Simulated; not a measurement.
The elements of this relaxed trial crystal are hidden behind letters.

```
lattice vectors (Å)
   2.7799    0.0000    0.0000
  -1.3900    2.4075    0.0000
   0.0000    0.0000    6.2750
fractional positions
X 0.0000 0.0000 0.5000
Z 0.0000 0.0000 0.0992
Z 0.0000 0.0000 0.9008
```

Computed with an electronic-structure code, DFT PBE, scalar-relativistic, plane waves, PAW. Cutoff 420 eV, Γ-centred 18×18×8 mesh (3-atom cell), Gaussian smearing of 0.10 eV, collinear spin.

| Item | Value |
| --- | --- |
| Space group | P6/mmm (No. 191) |
| Conventional cell | a = 2.780 Å, c = 6.275 Å |
| Volume per atom | 14.00 Å³ |
| Density | 3.85 g/cm³ |
| Energy over the elements | +0.16 eV/atom |
| Gap on the 18×18×8 mesh of the 3-atom cell | 0 eV (a metal) |
| Net moment per atom | 0.55 μB |

Energies are uncorrected and count from the elements' standard states at the same level.

Q: X is a d-block element of period 4 and Z is a p-block element of period 2. Which elements are they?

A: X = Zn, Z = O, so the formula is ZnO2. Density times volume gives a mean mass of 3.85 × 14.00/1.6605 = 32.5 u per atom, and this set has 32.5 u. Among the elements that the hints allow, noble gases aside, only these give it. Zn is surrounded by 2 O at 2.52 Å and 6 Zn at 2.78 Å; O is surrounded by 1 O at 1.24 Å and 1 Zn at 2.52 Å.

The magnetic state reached may not be the lowest. A structure relaxed within its symmetry needn't be a true minimum. Another cell of ZnO2 relaxed alike but without spin, in Pa-3 (a Materials Project cell), lies 0.87 eV/atom lower, so this cell isn't the stable form at this level.

Wall-clock times, where recorded: PBE single point (3 atoms), 3.8 s; PBE cell relaxation (3 runs, 3 to 12 atoms), 27 to 69 s each. They ran on one thread of Intel Xeon 6975P-C (Granite Rapids). Launch command: `dft run input.yaml --threads 1 --pin off --max-ram 2560MiB --backend cpu --events-out ev --progress --plain --runs-dir out`. Each time covers all that its run computed. The hosts were shared, and the program was a development build.
